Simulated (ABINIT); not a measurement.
The system is TiS2.

```
Ti S
1.0
     3.41200    0.00000    0.00000
    -1.70600    2.95488    0.00000
     0.00000    0.00000    5.69500
Ti S
1 2
Direct
  0.00000 0.00000 0.00000
  0.66667 0.33333 0.75000
  0.33333 0.66667 0.25000
```

Program: ABINIT 10.8.3 (patched build). Alike in all runs: level LDA; potentials or basis JTH PAW LDA v2.0; no spin polarisation; cell as given; cutoff (eV) 544; smearing fermi-dirac 0.05 eV. Hardware: 1 thread of Arm Neoverse V1 (shared host).

Order these runs on this cell by their wall time, lowest first.
A. task single point; k mesh 4 × 4 × 2; mesh quality coarse
B. task band structure; k mesh 9 × 9 × 5; mesh quality not flagged
C. task single point; k mesh 7 × 7 × 4; mesh quality not flagged

A (10 s), C (40 s), B (120 s).

Caveats: some runs use coarse meshes.
